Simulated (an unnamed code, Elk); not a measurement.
InSe: computed DOS

```cif
data_structure
_symmetry_space_group_name_H-M 'P 1'
_symmetry_Int_Tables_number 1
_cell_length_a 6.2173
_cell_length_b 6.2173
_cell_length_c 4.6100
_cell_angle_alpha 109.114
_cell_angle_beta 109.114
_cell_angle_gamma 38.602
_cell_volume 104.27
loop_
_atom_site_label
_atom_site_type_symbol
_atom_site_fract_x
_atom_site_fract_y
_atom_site_fract_z
_atom_site_occupancy
In1 In 0.88400 0.88400 0.00500 1
In2 In 0.11600 0.11600 0.99500 1
Se1 Se 0.66000 0.66000 0.64200 1
Se2 Se 0.34000 0.34000 0.35800 1
```

The runs use the primitive cell with vectors (5.868, -2.055, 0.000), (5.868, 2.055, 0.000), (-1.599, 0.000, 4.324) Å, to which the k mesh refers.

The cell comes from COD entry 1540841, which wasn't checked; take it as a given geometry.

No spin–orbit coupling, which matters for the heavy atoms here.

These are results of Elk 11.2.3 with local patches, DFT, PBE, all-electron APW+lo, Dirac cores, scalar-relativistic bands, not measurements.

The runs use a Γ-centred 6×6×6 k mesh, Fermi–Dirac smearing of 0.0136 eV, R·Kmax = 8 on the mean sphere radius, lmax = 10, no spin polarisation; the unnamed code's LAPW agrees with Elk's plain run of this crystal within 0.15 eV in the gap (where the two part, Elk's levels and gaps are left out).

States per eV and cell, averaged over 0.4 eV, from -5.7 to 3.8 eV, with energies (bin centres) from the valence-band top; empty bins are left out. The partial columns, the largest 4 alone, are parts inside the muffin-tin spheres by angular momentum, or the part between the spheres (interstitial), summed over atoms of an element.

```csv
E (eV),total,interstitial,Se p,In s,In p
-5.6,1.17,0.60,0.14,0.35,0.01
-5.2,1.34,0.69,0.28,0.28,0.03
-4.8,2.53,1.28,0.57,0.50,0.06
-4.4,1.19,0.58,0.28,0.22,0.03
-4.0,1.13,0.62,0.31,0.10,0.06
-3.7,1.65,0.94,0.51,0.05,0.11
-3.3,2.23,1.24,0.73,0.06,0.15
-2.9,2.27,1.23,0.76,0.06,0.15
-2.5,2.44,1.29,0.87,0.06,0.17
-2.1,3.30,1.69,1.24,0.07,0.22
-1.7,3.43,1.70,1.35,0.08,0.23
-1.3,4.10,1.93,1.70,0.10,0.27
-1.0,3.85,1.74,1.67,0.11,0.24
-0.6,1.70,0.75,0.74,0.06,0.10
-0.2,0.24,0.10,0.10,0.01,0.01
1.0,0.04,0.02,0.01,0.01,0.00
1.4,0.87,0.41,0.16,0.20,0.03
1.7,2.43,1.16,0.48,0.52,0.11
2.1,2.03,0.99,0.41,0.37,0.13
2.5,1.61,0.90,0.26,0.17,0.19
2.9,1.84,1.11,0.26,0.09,0.25
3.3,2.79,1.76,0.38,0.07,0.40
3.7,3.08,1.93,0.44,0.07,0.45
```

Question: Which of the resolved shells contributes most in the top eV of the valence band?

Answer: Se p, with 44 % of all states there; In p follows with 6 %.

Wall times with 4 atoms in the input: unnamed code, 1.7 min on one thread of Intel Xeon 6975P-C (Granite Rapids). Each time covers all that its run computed. The hosts were shared with other jobs. The unnamed code was a development build.
